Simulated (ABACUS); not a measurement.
CrBrO, 6 atoms in the cell. It takes space group Pmmn (No. 59, orthorhombic). The conventional cell has a = 3.232 Å, b = 3.863 Å, c = 8.360 Å, α = 90.00°, β = 90.00°, γ = 90.00°. Br (site symmetry mm2) has 2 Cr at 2.44 Å as nearest neighbours. Cr (site symmetry mm2) has 4 O at 1.98 to 2.01 Å as nearest neighbours. Around O (site symmetry mm2) lie 4 Cr at 1.98 to 2.01 Å. 

* Program: ABACUS 3.10.1
* Task: relaxation of cell and atoms
* Functional: PBE
* Potentials or basis: PseudoDojo NC SR 0.5 PBE standard
* Cutoff: 1293 eV
* Density cutoff: 5170 eV
* Basis: plane waves
* k mesh: 6 × 6 × 3
* Occupations: fermi-dirac, width 0.05 eV
* Spin: collinear spin, ferromagnetic start
* Starting moments: [0.0, 0.0, 3.0, 3.0, 0.0, 0.0] μB
* Target pressure: 10 GPa
* Radial cutoff of the potentials (pseudo_rcut): 7 bohr
* Max steps of the relaxation: 60
* Force threshold: 0.01 eV/Å
* Optimiser: cg
* Stress threshold: 0.2 kbar
* SCF threshold on the density: 1e-08
* Max SCF steps: 100
* Eigensolver: dav
* Mixing: broyden
* Mixing share: 0.4
* Symmetry key: 1

Potentials or basis: PseudoDojo NC SR 0.5 PBE standard, plane waves.

Run with:

```bash
$ OMP_NUM_THREADS=1 mpirun -np 4 abacus > log
```

Hardware: 4 MPI ranks on Intel(R) Xeon(R) 6975P-C (Granite Rapids) (shared host).

Question: Estimate the wall time of this run.

Answer: It took 29 min on 4 MPI ranks on Intel(R) Xeon(R) 6975P-C (Granite Rapids), on a shared host, peak memory 1.4 GiB a rank. Counts: scf iterations 152, k points 32, bands 36, ion steps 21, ranks 4.
